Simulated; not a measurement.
## ZrO2 with La replacing Zr — gradients around a point defect

Defect: La replacing Zr, cell charge -1, 48 atoms; a supercell of ZrO2 (baddeleyite type, P2_1/c) built from a measured structure from the Crystallography Open Database (COD), with the ions relaxed around the defect (PBE).

```
CELL_PARAMETERS angstrom
-5.98848 5.20869 5.24199
4.29560 -5.20869 5.24199
5.98848 5.20869 -5.24199
ATOMIC_POSITIONS crystal
La 0.12127 0.24335 0.14552
Zr 0.62240 0.74248 0.15686
Zr 0.62676 0.24428 0.66076
Zr 0.12303 0.74331 0.65883
Zr 0.41546 0.50841 0.63101
Zr 0.91165 0.00113 0.62366
Zr 0.91448 0.51412 0.13570
Zr 0.41950 0.00652 0.13249
Zr 0.86978 0.74841 0.83517
Zr 0.37283 0.25624 0.83788
Zr 0.37703 0.76278 0.34404
Zr 0.87582 0.25831 0.34209
Zr 0.58520 0.49019 0.36518
Zr 0.08300 0.99625 0.36854
Zr 0.08517 0.49459 0.86862
Zr 0.58097 0.99409 0.86745
O 0.36116 0.20476 0.22967
O 0.83670 0.70314 0.21804
O 0.84307 0.20249 0.71927
O 0.33895 0.70514 0.71247
O 0.50420 0.54545 0.88416
O 0.00626 0.01172 0.85803
O 0.01460 0.54841 0.38880
O 0.51643 0.04598 0.38942
O 0.66371 0.80130 0.79498
O 0.15892 0.29529 0.78953
O 0.16534 0.80618 0.30426
O 0.66323 0.29516 0.28328
O 0.48505 0.44992 0.11067
O 0.98011 0.92940 0.10793
O 0.98913 0.45328 0.61360
O 0.49600 0.95900 0.61826
O 0.62062 0.46529 0.60419
O 0.12025 0.96527 0.60174
O 0.12166 0.49409 0.10590
O 0.62061 0.96188 0.10128
O 0.13879 0.28794 0.42028
O 0.63893 0.78482 0.40273
O 0.63504 0.29068 0.90436
O 0.13966 0.78219 0.90636
O 0.39654 0.55577 0.41271
O 0.87580 0.03427 0.39434
O 0.87615 0.53131 0.89320
O 0.37798 0.03585 0.89636
O 0.85611 0.69647 0.57777
O 0.36406 0.21559 0.59398
O 0.36442 0.71540 0.09448
O 0.84617 0.22213 0.09414
```

Atom numbers follow the list; atoms alike are taken as one site, whose name carries the number of the first.

The defect sits at fractional position (0.1213, 0.2433, 0.1455).

Method: Kohn–Sham DFT, PBE, plane waves and PAW (field gradients read without the response of the frozen cores, which leaves them typically 4 to 6 % off), scalar-relativistic, 420 eV cutoff, Γ-centred 3×4×3 k-points, Fermi–Dirac smearing 0.01 eV, cell charge -1.

Conventions: |V_zz| ≥ |V_yy| ≥ |V_xx|, η = (V_xx − V_yy)/V_zz, C_Q = eQV_zz/h.

Moments used: Q(139La) = 206.0 mb; Q(17O) = -25.58 mb; Q(91Zr) = -176.0 mb.

(1) List the sites by distance from the defect with their parameters.

## Answers

(1) The run is not spin-polarised.

```
site  atoms alike  distance (Å)  to the next image (Å)  V_zz (10²¹ V/m²)     η  C_Q (MHz)
  La            1          0.00                   8.55             13.90  0.67       69.2
 O22            1          2.24                   6.94             -2.80  0.82       1.73
 O17            1          2.27                   7.45             -1.12  0.96      0.690
 O35            1          2.30                   6.28             -2.64  0.29       1.63
 O48            1          2.39                   7.16             -1.24  0.51      0.769
 O30            1          2.41                   6.51              1.87  0.80      -1.15
 O37            1          2.43                   7.11             -1.80  0.22       1.11
 O41            1          2.44                   6.15             -3.18  0.27       1.97
 Zr9            1          3.39                   5.97              6.32  0.60      -26.9
Zr13            1          3.46                   6.15              6.77  0.67      -28.8
 Zr7            1          3.48                   5.87              5.74  0.56      -24.4
Zr14            1          3.52                   6.20              8.37  0.55      -35.6
 Zr2            1          5.24                   5.38              6.22  0.65      -26.5
 O21            1          5.48                   5.66              1.39  0.99     -0.859
```

The nearest sites are listed, then the nearest (where missing) and the farthest of each element: 14 of 48 sites, with |V_zz| up to 8.28 on the others.

In the pure host the sites of O and Zr aren't cubic and carry a gradient already, which isn't given here, so their values aren't the defect's effect alone.

The impurity has 7 O at 2.24–2.44 Å.

The defect repeats with the cell of 48 atoms, so it feels its images. Zr2 and O21 lie about as near to a second image as to the first, so V_zz and η there (zeros too) aren't those beside a lone defect. A uniform background compensates the cell's charge. Without spin–orbit coupling (the program notes it for La and Zr) the gradients can shift by some per cent, and by up to a factor of two, as the program warns. The cell keeps the host's lattice, and with the defect in it the PBE pressure is 8 GPa (in a charged cell this depends on the convention for the mean potential). Where η is near 1 the sign of V_zz means little.

The relaxation (7 steps) took 4.8 min of wall time (18 min of CPU time) and 4.5 GiB at its peak, on 4 threads of AMD EPYC 9R14 (Zen 4) (x86_64; 16 cores open to the job, memory cap 8.0 GiB, no GPU), a shared host with a load of 0.2 a core.
